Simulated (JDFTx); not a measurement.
## NbC (Niobocarbide): equation of state with RPBE

The system is NbC (Niobocarbide).

```xyz
2
Lattice="0.0000 2.2346 2.2346 2.2346 0.0000 2.2346 2.2346 2.2346 0.0000" Properties=species:S:1:pos:R:3 pbc="T T T"
Nb    0.0000    0.0000    0.0000
C     2.2346    2.2346    2.2346
```

```
Program                                 : JDFTx 1.7.0 (patched build)
Task                                    : equation of state
Functional                              : RPBE
Potentials or basis                     : PseudoDojo-SR-PBE-0.5-standard
Cutoff                                  : 1116 eV
Density cutoff                          : 8925 eV
k mesh                                  : 10 × 10 × 10
Occupations                             : fermi-dirac, width 0.05 eV
Spin                                    : no spin polarisation
Bands                                   : 14
Density cutoff over wavefunction cutoff : 8
Max SCF steps                           : 100
SCF threshold on the energy             : 1e-09 Ha
Solver of the electrons                 : scf
```

| Item | Value |
| --- | --- |
| Equilibrium volume | 11.40 Å³/atom |
| Bulk modulus | 291 GPa |
| Pressure derivative of the bulk modulus | 4.2 |

Energy against volume, from the lowest point:
| volume (Å³/atom) | energy (meV/atom) |
| --- | --- |
| 10.488 | 76.13 |
| 10.711 | 41.80 |
| 10.934 | 18.36 |
| 11.158 | 4.75 |
| 11.381 | 0.00 |
| 11.604 | 3.25 |
| 11.827 | 13.71 |

Caveat: the potentials were made for another functional, which shifts forces and pressure. Zero-point motion and thermal expansion aren't in these numbers.
